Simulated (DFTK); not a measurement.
YS:

```
Y S
1.0
     0.00000    2.74365    2.74365
     2.74365    0.00000    2.74365
     2.74365    2.74365    0.00000
Y S
1 1
Direct
  0.50000 0.50000 0.50000
  0.00000 0.00000 0.00000
```

| Quantity | Value |
| --- | --- |
| Program | DFTK 0.8.2 |
| Task | single point |
| Functional | PBE |
| Potentials or basis | dojo.nc.sr.pbe.v0_4_1.standard.upf (PBE) |
| Cutoff | 980 eV |
| k mesh | 8 × 8 × 8 |
| Occupations | fermi-dirac, width 0.05 eV |
| Spin | no spin polarisation |

On this cell: pressure 2.4 GPa; largest force zero by symmetry; band gap on the k mesh none (metal or under the smearing width).

The same run follows on a disturbed copy (atoms moved at random, drawn with an rms of 0.05 Å):

```
Y S
1.0
     0.00000    2.74365    2.74365
     2.74365    0.00000    2.74365
     2.74365    2.74365    0.00000
Y S
1 1
Direct
  0.49795 0.50090 0.49032
  0.99014 0.01013 0.00429
```

Question: What does the disturbed cell give?

Answer: The energy (extrapolated to zero smearing) moves by +8.3 meV/atom; pressure 2.6 GPa; largest force 0.498 eV/Å; band gap on the k mesh none (metal or under the smearing width).

Forces on the atoms (eV/Å):
```
Y    0.481  0.125  0.029
S   -0.481 -0.125 -0.029
```

Stress tensor (GPa, compression positive):
```
 2.95 -0.03 -0.01
-0.03  2.39  0.00
-0.01  0.00  2.35
```

Time and hardware: of two timed runs behind this (PBE single point; inputs of 2 atoms), the shorter took 1.7 min of wall time and the longer 20 min, on one thread of Intel Xeon Platinum 8488C (Sapphire Rapids). Launch command: `julia --threads=1 run.jl`. The hosts were shared with other jobs, which can slow a run.
